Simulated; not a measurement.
# NMR crystallography of In2O3 with Hf replacing In: given against relaxed positions

Start: a supercell of In2O3 (corundum type, R-3c) built from a structure deposited in the COD, with all atoms left at the host's positions.

```cif
data_structure
_symmetry_space_group_name_H-M 'P 1'
_symmetry_Int_Tables_number 1
_cell_length_a 7.9710
_cell_length_b 7.9710
_cell_length_c 7.9710
_cell_angle_alpha 87.003
_cell_angle_beta 87.003
_cell_angle_gamma 87.003
_cell_volume 504.44
loop_
_atom_site_label
_atom_site_type_symbol
_atom_site_fract_x
_atom_site_fract_y
_atom_site_fract_z
_atom_site_occupancy
Hf1 Hf 0.35731 0.35731 0.35731 1
In2 In 0.85731 0.85731 0.35731 1
In3 In 0.85731 0.35731 0.85731 1
In4 In 0.35731 0.85731 0.85731 1
In5 In 0.14269 0.14269 0.14269 1
In6 In 0.64269 0.64269 0.14269 1
In7 In 0.64269 0.14269 0.64269 1
In8 In 0.14269 0.64269 0.64269 1
In9 In 0.64269 0.64269 0.64269 1
In10 In 0.14269 0.14269 0.64269 1
In11 In 0.14269 0.64269 0.14269 1
In12 In 0.64269 0.14269 0.14269 1
In13 In 0.85731 0.85731 0.85731 1
In14 In 0.35731 0.35731 0.85731 1
In15 In 0.35731 0.85731 0.35731 1
In16 In 0.85731 0.35731 0.35731 1
O17 O 0.60100 0.39900 0.75000 1
O18 O 0.10100 0.89900 0.75000 1
O19 O 0.10100 0.39900 0.25000 1
O20 O 0.60100 0.89900 0.25000 1
O21 O 0.75000 0.60100 0.39900 1
O22 O 0.25000 0.10100 0.39900 1
O23 O 0.25000 0.60100 0.89900 1
O24 O 0.75000 0.10100 0.89900 1
O25 O 0.39900 0.75000 0.60100 1
O26 O 0.89900 0.25000 0.60100 1
O27 O 0.89900 0.75000 0.10100 1
O28 O 0.39900 0.25000 0.10100 1
O29 O 0.39900 0.60100 0.25000 1
O30 O 0.89900 0.10100 0.25000 1
O31 O 0.89900 0.60100 0.75000 1
O32 O 0.39900 0.10100 0.75000 1
O33 O 0.25000 0.39900 0.60100 1
O34 O 0.75000 0.89900 0.60100 1
O35 O 0.75000 0.39900 0.10100 1
O36 O 0.25000 0.89900 0.10100 1
O37 O 0.60100 0.25000 0.39900 1
O38 O 0.10100 0.75000 0.39900 1
O39 O 0.10100 0.25000 0.89900 1
O40 O 0.60100 0.75000 0.89900 1
```

Atoms are numbered from 1 in the order listed; like atoms form one site, named after its first atom.

Level of theory: DFT, PBE, plane waves and PAW, scalar-relativistic, 420 eV cutoff, Γ-centred 3×3×3 k-points, Fermi–Dirac smearing 0.01 eV, cell charge +1.

The largest force at the start is 1.9 eV/Å. Relaxing the ions at fixed cell moves them by 0.096 Å at most (atom 37, O) and 0.040 Å rms.

| site | atom | moved (Å) | first shell before | first shell after | V_zz before (10²¹ V/m²) | η before |
| --- | --- | --- | --- | --- | --- | --- |
| Hf | 1 | 0.034 | 6 O at 2.12–2.26 Å | 6 O at 2.04–2.18 Å | 13.39 | 0.00 |
| In2 | 2 | 0.021 | 6 O at 2.12–2.26 Å | 6 O at 2.11–2.27 Å | 4.83 | 0.17 |
| In5 | 5 | 0.081 | 6 O at 2.12–2.26 Å | 6 O at 2.11–2.30 Å | 5.16 | 0.00 |
| In6 | 6 | 0.004 | 6 O at 2.12–2.26 Å | 6 O at 2.11–2.26 Å | 4.74 | 0.51 |
| In10 | 10 | 0.035 | 6 O at 2.12–2.26 Å | 6 O at 2.10–2.32 Å | 4.90 | 0.26 |
| In13 | 13 | 0.006 | 6 O at 2.12–2.26 Å | 6 O at 2.12–2.25 Å | 4.83 | 0.00 |
| In14 | 14 | 0.024 | 6 O at 2.12–2.26 Å | 6 O at 2.11–2.34 Å | 5.56 | 0.45 |
| O19 | 19 | 0.060 | 3 In at 2.12–2.26 Å, 1 Hf at 2.26 Å | 3 In at 2.14–2.30 Å, 1 Hf at 2.18 Å | -4.58 | 0.46 |
| O29 | 29 | 0.096 | 3 In at 2.12–2.26 Å, 1 Hf at 2.12 Å | 1 Hf at 2.04 Å, 3 In at 2.15–2.34 Å | 3.32 | 0.91 |
| O30 | 30 | 0.036 | 4 In at 2.12–2.26 Å | 4 In at 2.11–2.24 Å | -4.74 | 0.52 |

Task: How do the gradients change?

Result: 

```tsv
site	atom	V_zz after	η after	change of V_zz
Hf	1	11.36	0.00	-2.03
In2	2	4.74	0.36	-0.09
In5	5	6.83	0.00	+1.67
In6	6	4.40	0.81	-0.34
In10	10	5.47	0.37	+0.57
In13	13	4.15	0.00	-0.68
In14	14	6.90	0.44	+1.34
O19	19	-4.47	0.50	+0.11
O29	29	3.51	0.63	+0.19
O30	30	-4.49	0.50	+0.25
```

The largest change of V_zz is on Hf, from 13.39 to 11.36. In per cent, |V_zz| changes by -15 on Hf, -14 to +32 on In, -5 to +6 on O (all sites that start above 0.5). Where |V_zz| stays above 0.1, η moves most on In6, from 0.51 to 0.81. The table leaves out 6 of the 16 sites, with |V_zz| up to 4.95; their tensors move by 0.38 at most along any direction. The statements above cover all sites. The host's own positions weren't relaxed first, so part of the change far from the defect can be the host's relaxation.

The defect repeats with the cell of 40 atoms, so it feels its images: sites between two images don't show the values beside a lone defect, and zeros or small values of η there can come from the images' arrangement. In and O carry a gradient in the pure host already, so the values there aren't the defect's effect alone. A uniform background compensates the cell's charge. Without spin–orbit coupling the gradients at and beside Hf can be off by some per cent, at some sites by more. The cell keeps the host's lattice, where the PBE pressure is 8 GPa (in a charged cell this depends on the convention for the mean potential).
Before: The neighbours have not yet relaxed around the defect (largest force 1.9 eV/Å), so a real crystal will differ.
After: The relaxation keeps the site symmetry 3 of the start, so the impurity can move only along its axis; a start off the site could end lower.

Of two timed runs behind this (inputs of 40 atoms), the shorter took 2.4 min of wall time and the longer 7.7 min, on one thread of Intel Xeon Platinum 8259CL (Skylake/Cascade Lake). Launch command: `dft run input.yaml --threads 1 --pin off --max-ram 3072MiB --backend cpu --events-out ev --progress --plain --runs-dir out`. The machines were shared, so the times are rough. The program was a development build.
